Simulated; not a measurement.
# Cu: the effect of functional

Crystal: Cu.

```
CELL_PARAMETERS angstrom
0.00000 1.80750 1.80750
1.80750 0.00000 1.80750
1.80750 1.80750 0.00000
ATOMIC_POSITIONS crystal
Cu 0.00000 0.00000 0.00000
```

Alike in all runs:

| Item | Value |
| --- | --- |
| Program | unnamed code |
| Task | band structure |
| Potentials or basis | all-electron LAPW, scalar-relativistic |
| Cutoff | 295 eV (chosen from the basis error) |
| Basis error allowed | 0.001 eV/atom |
| k mesh | 13 × 13 × 13 |
| Occupations | fermi-dirac, width 0.05 eV |
| Spin | no spin polarisation |

```csv
functional,pressure (GPa)
PBEsol,-6.6
LDA,-12.7
r2SCAN,-5.0
PBE,?
```

Question: What does the run with functional PBE give?

Answer: Pressure 1.6 GPa.

Run times: 4 timed runs behind this needed 4.5 to 5.9 s of wall time each, on one thread of Intel Xeon 6975P-C (Granite Rapids). The hosts were shared with other jobs. The program was a development build.
